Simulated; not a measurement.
Runs of the program on MoP. The structure is hexagonal, space group P-6m2 (No. 187). Conventional cell: a = 3.223 Å, b = 3.223 Å, c = 3.191 Å, α = 90.00°, β = 90.00°, γ = 120.00°. Mo (site symmetry -6m2) has 6 P at 2.45 Å as nearest neighbours. Around P (site symmetry -6m2) lie 6 Mo at 2.45 Å.

| task | level | cell | k mesh | cutoff (eV) | smearing | basis error allowed | mesh quality | gap on the mesh (eV) | pressure (GPa) |
| --- | --- | --- | --- | --- | --- | --- | --- | --- | --- |
| single point | PBE | as given | 10 × 10 × 8 | 254 | fermi-dirac 0.05 eV | 0.001 eV/atom | not flagged | none | 2.6 |
| relaxation of cell and atoms | BLYP+D4 | relaxed | 10 × 10 × 8 | - | fermi-dirac 0.05 eV | 0.001 eV/atom | not flagged | - | 0.0 |
| band structure | r2SCAN | as given | 10 × 10 × 8 | 254 | fermi-dirac 0.05 eV | 0.001 eV/atom | not flagged | - | 0.7 |
| single point | PBE | as given | 10 × 10 × 8 | 254 | gaussian 0.027 eV | 0.001 eV/atom | not flagged | none | 2.6 |
| single point | PBE | as given | 10 × 10 × 8 | 254 | gaussian 0.02 eV | 0.001 eV/atom | not flagged | none | 2.6 |
| single point | PBE | as given | 10 × 10 × 8 | 254 | gaussian 0.023 eV | 0.001 eV/atom | not flagged | none | 2.6 |
| band structure | revPBE | as given | 10 × 10 × 8 | 254 | fermi-dirac 0.05 eV | 0.001 eV/atom | not flagged | - | 4.7 |
| single point | PBE | as given | 6 × 6 × 5 | 233 | fermi-dirac 0.03 eV | 0.002 eV/atom | coarse | none | (a) |

Alike in all rows: potentials or basis all-electron LAPW, scalar-relativistic; no spin polarisation.

Q: Estimate the missing entries.

A: (a) 2.9.

Caveats: some runs use coarse meshes; the k mesh is thin for a metal, which can move the energy by tens of meV per atom (some runs).

A k mesh can miss the band edges, and the runs leave out spin-orbit coupling on Mo.

A gap of «none» marks a metal or a gap under the smearing width.

Wall times with 2 atoms in the input: PBE single point (5 runs), 6.2 to 33 s each; revPBE band structure, 25 s; r2SCAN band structure, 27 s; BLYP+D4 cell relaxation, 63 s. They ran on one thread of various Arm Neoverse and Intel Xeon processors. Launch command: `dft run input.yaml --threads 1 --pin off --max-ram 3072MiB --backend cpu --events-out ev --progress --plain --runs-dir out`. This isn't a like-for-like benchmark. The hosts were shared, so the times are rough. The program was a development build.
